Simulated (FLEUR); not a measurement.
# SbAs (R3m) in FLEUR: notebook, part 2 of 2

FLEUR MaX-R8.1 (later development tree). Earlier steps stand in the parts before.

**5. Equation of state, LDA, 26.60 Å³/atom**

Changes to inp.xml since step 4:

```diff
@@ -24,3 +24,3 @@
       <xi:include xmlns:xi="http://www.w3.org/2001/XInclude" href="sym.xml"> </xi:include>
-      <bulkLattice scale="0.9864848297">
+      <bulkLattice scale="1.0000000000">
          <bravaisMatrix>
```

The run is started by

```sh
inpgen -f crystal.txt -profile fastHighL
# inp.xml edited to the form shown
fleur_MPI
```

Run time: 4.1 min. Hardware: 1 thread of Arm Neoverse V1, shared host; peak memory 0.1 GiB.

It converged, with:

```yaml
Free_energy: -237724.3971 eV
Band_gap_on_the_k_mesh: none (metal or under the smearing width)
Valence_electrons_inside_the_program's_atomic_spheres: Sb 18.37; As 19.00 (radii Sb 2.38, As 2.25 bohr)
```

**6. Equation of state, LDA, 27.66 Å³/atom (volume scaled by 1.04)**

Changes to inp.xml since step 5:

```diff
@@ -24,3 +24,3 @@
       <xi:include xmlns:xi="http://www.w3.org/2001/XInclude" href="sym.xml"> </xi:include>
-      <bulkLattice scale="1.0000000000">
+      <bulkLattice scale="1.0131594038">
          <bravaisMatrix>
```

Potentials or basis: all-electron, FLAPW.

The run is started by

```sh
inpgen -f crystal.txt -profile fastHighL
# inp.xml edited to the form shown
fleur_MPI
```

Run time: 4.3 min. Hardware: 1 thread of Arm Neoverse V1, shared host; peak memory 0.1 GiB.

It converged, with:

- Free energy: -237724.3424 eV
- Band gap on the k mesh: none (metal or under the smearing width)
- Valence electrons inside the program's atomic spheres: Sb 18.34; As 18.98 (radii Sb 2.38, As 2.25 bohr)

**7. Equation of state, LDA, 28.19 Å³/atom (volume scaled by 1.06)**

Changes to inp.xml since step 6:

```diff
@@ -24,3 +24,3 @@
       <xi:include xmlns:xi="http://www.w3.org/2001/XInclude" href="sym.xml"> </xi:include>
-      <bulkLattice scale="1.0131594038">
+      <bulkLattice scale="1.0196128224">
          <bravaisMatrix>
```

The run is started by

```sh
inpgen -f crystal.txt -profile fastHighL
# inp.xml edited to the form shown
fleur_MPI
```

Run time: 4.5 min. Hardware: 1 thread of Arm Neoverse V1, shared host; peak memory 0.1 GiB.

It converged, with:

* Free energy: -237724.3058 eV
* Band gap on the k mesh: none (metal or under the smearing width)
* Valence electrons inside the program's atomic spheres: Sb 18.33; As 18.96 (radii Sb 2.38, As 2.25 bohr)

**8. Equation of state, LDA**

Potentials or basis: all-electron, FLAPW.

This step only gathers the single runs of the series.

Results:

* Equilibrium volume: 25.32 Å³/atom
* Bulk modulus at fixed shape and positions: 69 GPa
* Pressure derivative of the bulk modulus: 4.3 (rough: it moves with the points fitted)

Energy against volume, from the lowest point:
```
volume (Å³/atom)  energy (meV/atom)
          25.003               0.51
          25.535               0.00
          26.599              12.41
          27.663              39.75
          28.194              58.06
```

Caveat: the cell was scaled at fixed shape and fractional positions, which overstates the stiffness of a crystal with free parameters, most of all of layers and chains. The run has no spin-orbit coupling, so splittings on Sb are missing.
